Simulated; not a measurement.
**NaHg₂: pressure against volume, fitted**

```
CELL_PARAMETERS angstrom
5.02900 0.00000 0.00000
-2.51450 4.35524 0.00000
0.00000 0.00000 3.23040
ATOMIC_POSITIONS crystal
Na 0.00000 0.00000 0.00000
Hg 0.33333 0.66667 0.50000
Hg 0.66667 0.33333 0.50000
```

Atoms are numbered in the order listed.

The cell is COD entry 2310236, as deposited and not checked against the literature; nothing was relaxed.

Spin–orbit coupling is left out, though it moves levels of the heavy atoms by tenths of an eV or more.

Level of theory: DFT, PBEsol, all-electron LAPW, scalar-relativistic.

Sampling and basis: a Γ-centred 8×8×10 k mesh, Fermi–Dirac smearing of 0.05 eV, basis error target 1 meV/atom, no spin polarisation.

The cell is scaled evenly. Fractional coordinates are held (clamped ions).

| V (Å³/atom) | P (GPa) |
| --- | --- |
| 22.170 | 2.17 |
| 22.641 | 1.26 |
| 23.113 | 0.50 |
| 23.349 | 0.16 |
| 23.585 | -0.14 |
| 23.820 | -0.43 |
| 24.056 | -0.70 |
| 25.000 | -1.66 |

(1) Fit a third-order Birch–Murnaghan curve to the pressures.

(2) Predict the pressure at the withheld volume, 24.528 Å³/atom.

Results:

(1) P = (3B0/2)(y^(7/2) − y^(5/2))[1 + (3/4)(B0′ − 4)(y − 1)] with y = (V0/V)^(2/3) fits within 0.02 GPa for V0 = 23.474 Å³/atom, B0 = 31.7 GPa and B0′ = 6.08.

(2) There y = 0.9711, so the fit gives -1.22 GPa; the run gave -1.20 GPa.

Run times: 9 timed runs behind this (inputs of 3 atoms) needed 54 s to 2 min of wall time each (median 66 s), on one thread of Arm Neoverse V1. Launch command: `dft run input.yaml --threads 1 --pin off --max-ram 4096MiB --backend cpu --events-out ev --progress --plain --runs-dir out`. The hosts were shared with other jobs. The program was a development build.
